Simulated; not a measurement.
# Ta2CN (P4/mmm): further runs

Aim: see how the results for Ta2CN move with the level of theory and the settings. Levels: LDA, r2SCAN. Tasks: band structure, single point, equation of state.

All numbers are computed with an electronic-structure code; they aren't measurements. Logs are shortened: lines on timing, memory, paths and dates and some standing lists are left out, and cuts for length are marked.

### Step 1. The crystal as given

Symmetry: P4/mmm, No. 123, tetragonal system. Conventional cell: a = 3.147 Å, b = 3.147 Å, c = 4.458 Å, α = 90.00°, β = 90.00°, γ = 90.00°. Ta (site symmetry 4/mmm) is surrounded by 4 C at 2.23 Å and 2 N at 2.23 Å. Ta (site symmetry 4/mmm) has 4 N at 2.23 Å and 2 C at 2.23 Å as nearest neighbours. N (site symmetry 4/mmm) is surrounded by 6 Ta at 2.23 Å. C (site symmetry 4/mmm) has 6 Ta at 2.23 Å as nearest neighbours.

The cell comes from a database or a generator and needn't be the stable form of this composition.

### Step 2. Band structure, LDA

The input, input.yaml:

```yaml
crystal:
  lattice:
    - [3.146767, 0.0, 0.0]
    - [0.0, 3.146767, 0.0]
    - [0.0, 0.0, 4.4577]
  atoms:
    - { symbol: Ta, position: [0.5, 0.5, 0.5] }
    - { symbol: Ta, position: [0.0, 0.0, 0.0] }
    - { symbol: "N", position: [0.5, 0.5, 0.0] }
    - { symbol: C, position: [0.0, 0.0, 0.5] }
hamiltonian:
  xc: lda
  pseudopotentials: { kind: paw }
kpoints:
  mp_grid: { grid: [8, 8, 6] }
  band_path:
    path:
      - [[0.0, 0.0, 0.0], [0.0, 0.5, 0.0], [0.5, 0.5, 0.0], [0.0, 0.0, 0.0], [0.0, 0.0, 0.5], [0.0, 0.5, 0.5], [0.5, 0.5, 0.5], [0.0, 0.0, 0.5]]
      - [[0.0, 0.5, 0.0], [0.0, 0.5, 0.5]]
      - [[0.5, 0.5, 0.0], [0.5, 0.5, 0.5]]
    npoints: 14
scf:
  occupations: { method: fermi_dirac, width: 0.05 }
  n_extra_bands: 10
output:
  forces: true
  stress: true
  eigenvalues: true
  fatbands: true
```

Potentials or basis: built-in PAW.

Launch:

```bash
$ dft run input.yaml --threads 2 --pin off --max-ram 5632MiB --backend cpu --events-out ev --progress --plain --runs-dir out
```

The program printed:

```text
Warning: RAYON_NUM_THREADS=2 ignored (pool sized by the plan → 2); use --threads N
scf.n_extra_bands = 10 over 18 filled bands (N_el = 35.0): the run solves 28 bands
Engine: dft, x86_64-unknown-linux-gnu
Pseudopotentials: kind: paw
Pseudopotential: Ta, paw, valence charge 13, recommended cutoff 420 eV (normal), Ta.paw
Pseudopotential: N, paw, valence charge 5, recommended cutoff 420 eV (normal), N.paw
Pseudopotential: C, paw, valence charge 4, recommended cutoff 420 eV (normal), C.paw
Functional definition: SPW92
  exchange = slater_x
  correlation = pw_c
Crystal: 4 atoms, lattice volume = 44.141 Å³
Basis set: ecut = 420 eV, 855 PW (Γ)
Bands: 28, of which v1, the nominal top of the filled ones, is band 18 counted from 1 (17 counted from 0)
Symmetry: 16 space group operations
Space group: P4/mmm (ITA 123), of the structure as read, at distance tolerance 3.5e-5 Å
k-points: 60 of 384
Non-local potential: Ta, projectors of the file, l = 0: 3, l = 1: 2, l = 2: 2, l = 3: 1
Non-local potential: N, projectors of the file, l = 0: 2, l = 1: 2, l = 2: 1
Non-local potential: C, projectors of the file, l = 0: 2, l = 1: 2, l = 2: 1
PAW form: soft (Blöchl's): semilocal exchange-correlation on the pseudo side does not see the compensation charge
PAW frozen core: Ta, regenerated for the run's functional, and the local potential with it (the file was generated under x = pbe(κ = 0.804, μ = 0.2195149727645171), c = pbe(β = 0.06672455060314922))
PAW frozen core: N, regenerated for the run's functional, and the local potential with it (the file was generated under x = pbe(κ = 0.804, μ = 0.2195149727645171), c = pbe(β = 0.06672455060314922))
PAW frozen core: C, regenerated for the run's functional, and the local potential with it (the file was generated under x = pbe(κ = 0.804, μ = 0.2195149727645171), c = pbe(β = 0.06672455060314922))
PAW one-centre angular grid: Ta, 590 points (default); XC on 64 Gauss nodes
PAW one-centre angular grid: N, 110 points (default); XC on 64 Gauss nodes
PAW one-centre angular grid: C, 110 points (default); XC on 64 Gauss nodes
Initial density: superposition of atomic densities (neutral atoms: chi_scale 0, normalization atom), corrected by the library's trained network
Initial wavefunctions: pseudopotential atomic-orbital guess
Functional: x = slater, c = lda
SCF iter   1: F=—  HF=-19985.688191 eV  |F-HF|=—  |Δ(HF+E_count)|=         —  Δρ=1.18e-2  dr2=7.57e-2  ethr=1.77e-3  ⟨swp⟩=5.8  Hψ=7357  notcnv=0  defer=23
preconditioner: auto → Kerker (q_TF=auto, 2.625 Å⁻¹)  [metal: Δε(μ)=0.056 eV  Ē_g=11.388 eV  σ=0.050 eV  W_gap=0.27  n_scr=14 (ndim 8)  ℏωp=24.4 eV  f_vac=0.000  D(μ)=0.86/eV (n_scr^D=2)]
SCF iter   2: F=—  HF=-19985.676542 eV  |F-HF|=—  |Δ(HF+E_count)|=   1.16e-2  Δρ=6.48e-3  dr2=2.45e-2  ethr=2.16e-4  ⟨swp⟩=1.4  Hψ=2184  notcnv=0  defer=97
SCF iter   3: F=—  HF=-19985.671048 eV  |F-HF|=—  |Δ(HF+E_count)|=   5.49e-3  Δρ=8.80e-4  dr2=3.78e-4  ethr=6.99e-5  ⟨swp⟩=2.0  Hψ=2105  notcnv=0  defer=97
SCF iter   4: F=—  HF=-19985.670912 eV  |F-HF|=—  |Δ(HF+E_count)|=   1.35e-4  Δρ=1.07e-4  dr2=2.94e-6  ethr=1.08e-6  ⟨swp⟩=2.2  Hψ=1990  notcnv=0  defer=97
SCF iter   5: F=—  HF=-19985.670912 eV  |F-HF|=—  |Δ(HF+E_count)|=   4.37e-7  Δρ=2.00e-5  dr2=1.45e-7  ethr=8.41e-9  ⟨swp⟩=2.2  Hψ=2147  notcnv=0  defer=97
SCF iter   6: F=-19985.670912 eV  HF=-19985.670912 eV  |F-HF|=2.89e-9  |Δ(HF+E_count)|=   3.48e-8  Δρ=2.79e-6  dr2=4.56e-9  ethr=2.86e-10  ⟨swp⟩=8.2  Hψ=6451  notcnv=0
SCF 1 converged in 6 iterations: F = -19985.670912 eV  dr2 = 4.56e-9
NSCF: frozen V_eff on 129 k-points
SCF converged after 6 iterations
Free energy (F): -19985.670912 eV
Harris-Foulkes:  -19985.670912 eV  (|F-HF|=2.89e-9)
Internal energy: -19985.662874 eV  (E = F + TS)
E sigma→0 (E₀):  -19985.666893 eV
Entropy (-TS):   -0.008038 eV (-2.009 meV/atom)
Fermi energy:    20.149417 eV
--- Per-component energies (eV) ---
  E_band       = -133.236831
  E_kinetic    = 954.949652
  E_local      = -1177.097586  (includes V_loc(G=0)·N_el)
  E_nonlocal   = 114.060145
  E_hartree    = 392.662664
  E_xc         = -543.163537
  E_vxc        = -546.455764  (∫ρ·V_xc dr)
  E_paw        = -16507.577869  (= ΣΔE_a)
  E_vpaw       = -264.018605  (= ΣTr[D̂ρ^β])
  E_aug_tail   = 0.000352  (compensation charges beyond the density's cutoff)
  E_ewald      = -3220.157377
  E_core_change = 0.660682  (= ΣΔE_core)
  E_smearing   = -0.008038  (= −TS)
  E_closure    = -0.000000  (closes the sum)
  Σ components = -19985.670912   (vs F -19985.670912, Δ=0.00e0)
--- Forces (eV/Å), atoms counted from 1 ---
  atom   1  Ta     0.00000000    -0.00000000     0.00000000
  atom   2  Ta    -0.00000000     0.00000000     0.00000000
  atom   3  N      0.00000000     0.00000000     0.00000000
  atom   4  C     -0.00000000     0.00000000     0.00000000
  max |Σ_I F_I| component: 1.24e-29 eV/Å
--- Stress (GPa, compression-positive) ---
      -16.135240       0.000000       0.000000
        0.000000     -16.135240       0.000000
        0.000000       0.000000     -16.538445
  P = ⅓ Tr σ = -16.2696 GPa (-162.696 kbar)
--- Band table (eV; the first three rows and the last of 60) ---
  k-point 0: bands = ["-49.0957", "-48.8844", "-15.9146", "-15.5940", "-15.5940", "-15.2729", "-15.2202", "-15.2202", "2.4163", "6.4267", "14.3045", "15.1817", "16.0783", "16.0783", "18.2025", "18.3598", "18.3878", "18.3878", "18.9174", "18.9174", "20.3804", "20.3894", "22.3368", "22.9036", "23.7646", "23.7646", "26.5974", "27.5565"]
  k-point 1: bands = ["-49.0946", "-48.8856", "-15.8771", "-15.5834", "-15.5834", "-15.3220", "-15.2312", "-15.2312", "2.5809", "6.5598", "13.7760", "15.3358", "15.9222", "15.9222", "16.5497", "17.9556", "17.9556", "18.0498", "19.7165", "19.7165", "20.4979", "21.6950", "22.1815", "23.5447", "23.7502", "23.7502", "27.2148", "27.7449"]
  k-point 2: bands = ["-49.0923", "-48.8879", "-15.7709", "-15.5599", "-15.5599", "-15.4510", "-15.2555", "-15.2555", "2.9437", "6.8372", "12.9301", "14.6189", "15.6640", "15.6640", "15.7817", "17.3182", "17.5884", "17.5884", "20.8037", "20.9942", "20.9942", "21.7843", "22.3605", "23.4589", "23.4589", "25.1731", "27.1252", "30.0251"]
  k-point 59: bands = ["-49.0591", "-48.8576", "-15.8713", "-15.8713", "-15.5938", "-15.5938", "-15.5468", "-15.5323", "3.7992", "8.2817", "13.1054", "13.7233", "13.7233", "14.5903", "14.8841", "14.8841", "20.1975", "20.1975", "21.3701", "21.3701", "23.6264", "23.9270", "24.0721", "24.6428", "24.6561", "26.3226", "29.6677", "31.8685"]
```

Run time: 3.6 s. Hardware: 2 threads of Intel Xeon Platinum 8375C at 2.90GHz (Ice Lake), shared host; peak memory 0.41 GiB.

Results:

```yaml
Free_energy: -19985.6709 eV
Pressure: -16.3 GPa
Band_gap_on_the_k_mesh: none (metal or under the smearing width)
```

Levels at the corners of the path, in eV from the Fermi level:
```tsv
point	band 14	band 15	band 16	band 17	band 18	band 19	band 20	band 21	band 22	band 23
Γ	-4.07	-1.95	-1.79	-1.76	-1.76	-1.23	-1.23	0.23	0.24	2.19
X	-6.27	-5.27	-5.14	0.60	0.70	0.80	1.85	2.36	2.67	3.21
M	-4.96	-4.37	-2.88	-2.88	-1.97	2.18	2.20	3.47	3.60	3.60
Γ	-4.07	-1.95	-1.79	-1.76	-1.76	-1.23	-1.23	0.23	0.24	2.19
Z	-4.60	-3.78	-3.55	-2.69	-2.69	1.02	1.23	1.80	1.80	2.38
R	-6.59	-6.20	-5.75	1.93	2.06	2.07	2.21	2.65	2.99	3.99
A	-5.56	-5.27	-5.27	0.05	0.05	1.22	1.22	3.48	3.78	3.92
Z	-4.60	-3.78	-3.55	-2.69	-2.69	1.02	1.23	1.80	1.80	2.38
X	-6.27	-5.27	-5.14	0.60	0.70	0.80	1.85	2.36	2.67	3.21
R	-6.59	-6.20	-5.75	1.93	2.06	2.07	2.21	2.65	2.99	3.99
M	-4.96	-4.37	-2.88	-2.88	-1.97	2.18	2.20	3.47	3.60	3.60
A	-5.56	-5.27	-5.27	0.05	0.05	1.22	1.22	3.48	3.78	3.92
```

Caveat: the pressure holds a Pulay correction of +0.5 GPa for the finite cutoff; spin-orbit coupling is left out, which moves the levels of the heavy elements; the PAW data sets come from PBE, with cores solved anew for the run's functional, which leaves a small shift of forces and pressure.

### Step 3. Single point, LDA, 10.37 Å³/atom (volume scaled by 0.94)

The input, input.yaml:

```yaml
crystal:
  lattice:
    - [3.0825292406, 0.0, 0.0]
    - [0.0, 3.0825292406, 0.0]
    - [0.0, 0.0, 4.3667009968]
  atoms:
    - { symbol: Ta, position: [0.5, 0.5, 0.5] }
    - { symbol: Ta, position: [0.0, 0.0, 0.0] }
    - { symbol: "N", position: [0.5, 0.5, 0.0] }
    - { symbol: C, position: [0.0, 0.0, 0.5] }
hamiltonian:
  xc: lda
  pseudopotentials: { kind: paw }
kpoints:
  mp_grid: { grid: [8, 8, 6] }
scf:
  occupations: { method: fermi_dirac, width: 0.05 }
output:
  forces: true
  stress: true
  eigenvalues: true
```

Potentials or basis: built-in PAW.

Launch:

```bash
$ dft run input.yaml --threads 2 --pin off --max-ram 5632MiB --backend cpu --events-out ev --progress --plain --runs-dir out
```

It took 1.9 s on 2 threads of Intel Xeon Platinum 8375C at 2.90GHz (Ice Lake), shared host; peak memory 0.41 GiB.

Results (log left out):

| Property | Result |
| --- | --- |
| Free energy | -19985.7755 eV |
| Pressure | 4.8 GPa |
| Band gap on the k mesh | none (metal or under the smearing width) |

Caveat: the pressure holds a Pulay correction of +0.5 GPa for the finite cutoff; the PAW data sets come from PBE, with cores solved anew for the run's functional, which leaves a small shift of forces and pressure.

(Part 1 of 2 ends here.)
